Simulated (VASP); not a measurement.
NiS:

```
CELL_PARAMETERS angstrom
3.42500 0.00000 0.00000
-1.71250 2.96614 0.00000
0.00000 0.00000 5.34000
ATOMIC_POSITIONS crystal
Ni 0.00000 0.00000 0.50000
Ni 0.00000 0.00000 0.00000
S 0.66667 0.33333 0.75000
S 0.33333 0.66667 0.25000
```

- Program: VASP 6.6.1
- Task: single point
- Functional: PBEsol
- Potentials or basis: VASP PAW PBE potentials, release 64 (Ni, S)
- Cutoff: 520 eV
- k mesh: 9 × 9 × 5
- Occupations: fermi-dirac, width 0.05 eV
- Spin: collinear spin, ferromagnetic start
- Starting moments: [1.0, 1.0, 0.0, 0.0] μB

On this cell: pressure -8.3 GPa; largest force under 0.003 eV/Å; net moment 0.00 μB per cell; band gap on the k mesh none (metal or under the smearing width).

The same run follows on a disturbed copy (atoms moved at random, drawn with an rms of 0.05 Å):

```
Ni S
1.0
     3.42500    0.00000    0.00000
    -1.71250    2.96614    0.00000
     0.00000    0.00000    5.34000
Ni S
2 2
Direct
  0.99100 0.98771 0.49404
  0.99879 0.00227 0.99957
  0.64771 0.32092 0.75287
  0.33334 0.67724 0.24887
```

**Question.** What does the disturbed cell give?

**Answer.** The energy (extrapolated to zero smearing) moves by +3.4 meV/atom; pressure -8.1 GPa; largest force 0.235 eV/Å; net moment 0.00 μB per cell; band gap on the k mesh none (metal or under the smearing width).

Forces in eV/Å, atoms in the order of the input:
```
Ni  -0.057  0.077  0.181
Ni  -0.085 -0.004 -0.065
S    0.136  0.143 -0.128
S    0.006 -0.217  0.011
```

Stress tensor (GPa, compression positive):
```
 -6.64  -0.05  -0.13
 -0.05  -6.45  -0.03
 -0.13  -0.03 -11.10
```

Caveats: the PAW data sets were made with another functional, which shifts forces and pressure a little.

Time and hardware: of two timed runs behind this (PBEsol single point; inputs of 4 atoms), the shorter took 1.8 min of wall time and the longer 8.7 min, on one MPI rank of Intel Xeon Platinum 8488C (Sapphire Rapids). Launch command: `mpirun -np 1 vasp_std > vasp.out`. The hosts were shared with other jobs.
